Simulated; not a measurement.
YSn₃: what symmetry allows forces and stress to be

```
CELL_PARAMETERS angstrom
-2.09172 2.35599 5.36808
2.09172 -2.35599 5.36808
2.10928 2.37356 -5.36808
ATOMIC_POSITIONS crystal
Y 0.00000 0.00000 0.00000
Sn 0.50000 0.50000 0.00000
Sn 0.26328 0.76328 0.50000
Sn 0.73672 0.23672 0.50000
```

Theory: DFT PBEsol, scalar-relativistic, plane waves, PAW.

Plane waves to 420 eV, a k mesh through Γ of 12×12×12 on the computed 4-atom cell and Gaussian smearing (0.10 eV); no spin polarisation.

This distorted cell has space group C2/m, with 4 operations.

Task: Without a calculation: in which directions can each atom feel a force?

Result: A force must be left unchanged by every operation that keeps its atom in place, so it lies in the space that those operations leave fixed. Atoms that the group maps onto each other feel forces of one size.
| atom | site symmetry | operations at the site | equivalent to atom | allowed force (Cartesian) |
| --- | --- | --- | --- | --- |
| Y1 | 2/m | 4 | 1 | none |
| Sn2 | 2/m | 4 | 2 | none |
| Sn3 | 2 | 2 | 3 | along (0.00, 0.00, 1.00) |
| Sn4 | 2 | 2 | 3 | along (0.00, 0.00, 1.00) |

That leaves 1 independent force component of 12. A relaxation in this cell that keeps the symmetry moves the atoms in these directions alone.

Task: And the stress tensor?

Result: It must be invariant under the point group, which leaves 4 independent components: yz, xz vanish.

Task: Do the computed values obey this?

Result: Yes. Forces (eV/Å):
```
Y1   0.000  0.000  0.000
Sn2  0.000  0.000  0.000
Sn3  0.000  0.000 -0.212
Sn4  0.000  0.000  0.212
```

Stress (GPa, compression positive, xx yy zz yz xz xy): -1.84 -2.78 -3.52 0.00 0.00 -0.34. The program imposes the same operations on density, forces and stress, so this confirms the analysis and is no independent test of the calculation.

Time and hardware: the PBEsol single point behind this (4 atoms in its input) took 27 s on one thread (processor not recorded). The program was a development build.
